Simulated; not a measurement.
A surface is cut from this relaxed crystal of Ta2Si:

```
Si Ta
1.0
    -3.09633    3.09633    2.54126
     3.09633   -3.09633    2.54126
     3.09633    3.09633   -2.54126
Si Ta
2 4
Direct
  0.25000 0.25000 0.00000
  0.75000 0.75000 0.00000
  0.66332 0.83668 0.50000
  0.83668 0.33668 0.17337
  0.33668 0.16332 0.50000
  0.16332 0.66332 0.82663
```

Miller indices refer to the conventional cell of I4/mcm (No. 140), a = 6.193 Å, b = 6.193 Å, c = 5.083 Å, α = 90.00°, β = 90.00°, γ = 90.00°.

The (001) slab of 8 planes, 8.9 Å thick with 15 Å of vacuum as cut; outer planes Ta (top) and Si (bottom).

The calculation used DFT PBE, scalar-relativistic, plane waves, PAW. Cutoff 420 eV; k points 6×6×1 on the computed 24-atom cell (Γ-centred); Gaussian smearing, width 0.10 eV; no spin polarisation. The cell repeats along c with a dipole correction in the vacuum.

Results for the relaxed slab:

| Property | Result |
| --- | --- |
| Surface energy (mean of both faces) | 2.64 J/m² |
| Work function | 4.52 eV (top), 4.42 eV (bottom) |
| Dipole of the slab along +c, per cell | -0.0214 e·Å |

Relaxation lowers the energy by 0.083 J/m² a face; the largest move is 0.134 Å.

```tsv
plane (bottom to top)	atoms	spacing to next, bulk (Å)	relaxed (Å)	change (%)
1	Si2	1.271	1.219	-4.1
2	Ta4	1.271	1.232	-3.1
3	Si2	1.271	1.254	-1.3
4	Ta4	1.271	1.292	+1.7
5	Si2	1.271	1.264	-0.6
6	Ta4	1.271	1.323	+4.1
7	Si2	1.271	1.084	-14.7
8	Ta4
```

Slabs this thin can still miss converged surface energies by a few hundredths of a J/m² and work functions by about a tenth of an eV. Other terminations of this plane can be more stable.

Spin-orbit coupling is left out, which matters for the bands of heavy elements. Ta2Si comes from a database of computed cells and wasn't matched to a measured crystal.

Worked out: the slab's 24 atoms lie 12.617 eV above the same atoms in the bulk. Shared over two faces of 38.35 Å² this is 164.5 meV/Å², and 1 eV/Å² is 16.02 J/m², which gives 2.64 J/m². The top two spacings change in opposite senses (-14.7 and +4.1 %). The faces differ by 0.10 eV because the slab carries a dipole: a dipole layer of p per area A shifts the vacuum level by e·p/(ε0·A) = 180.95 V·Å × 0.0214 e·Å / 38.35 Å² = 0.10 eV.

Wall time of the runs, where recorded: PBE single point (2 runs, 6 to 24 atoms), 7.5 to 50 s each; PBE cell relaxation (6 atoms), 35 s; PBE relaxation (24 atoms), 3.2 min. They ran on 8 threads of Intel Xeon at 2.5 GHz (Skylake/Cascade Lake). Launch command: `dft run input.yaml --threads 8 --pin off --max-ram 15360MiB --backend cpu --events-out ev --progress --plain --runs-dir out`. Each time covers all that its run computed. The hosts were shared, and the program was a development build.
